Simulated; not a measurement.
A run of the program:

Contents of input.yaml:

```yaml
crystal:
  lattice:
    - [3.8186334614, 0.0, 0.0]
    - [-1.9093167307, 3.3070335853, 0.0]
    - [0.0, 0.0, 6.65419919]
  atoms:
    - { symbol: Ba, position: [0.6666666667, 0.3333333333, 0.75] }
    - { symbol: Ba, position: [0.3333333333, 0.6666666667, 0.25] }
    - { symbol: O, position: [0.0, 0.0, 0.0] }
    - { symbol: O, position: [0.0, 0.0, 0.5] }
hamiltonian:
  xc: r2scan
  pseudopotentials: { kind: paw }
kpoints:
  mp_grid: { grid: [8, 8, 4] }
  band_path:
    path:
      - [[0.0, 0.0, 0.0], [0.5, 0.0, 0.0], [0.3333333333, 0.3333333333, 0.0], [0.0, 0.0, 0.0], [0.0, 0.0, 0.5], [0.5, 0.0, 0.5], [0.3333333333, 0.3333333333, 0.5], [0.0, 0.0, 0.5]]
      - [[0.5, 0.0, 0.5], [0.5, 0.0, 0.0]]
      - [[0.3333333333, 0.3333333333, 0.0], [0.3333333333, 0.3333333333, 0.5]]
    npoints: 14
scf:
  occupations: { method: fermi_dirac, width: 0.05 }
  n_extra_bands: 10
output:
  forces: true
  stress: true
  eigenvalues: true
  fatbands: false
```

Potentials or basis: built-in PAW.

Command:

```bash
$ dft run input.yaml --threads 2 --pin off --max-ram 5632MiB --backend cpu --events-out ev --progress --plain --runs-dir out
```

Hardware: 2 threads of Intel(R) Xeon(R) Processor @ 2.70GHz (shared host).

Problem. How long does it take, and how much memory?

Solution. Run time: 14 s on 2 threads of Intel(R) Xeon(R) Processor @ 2.70GHz, on a shared host, peak memory 0.6 GiB. Counts: scf iterations 7, plane waves 2071, k points 30, bands 26.
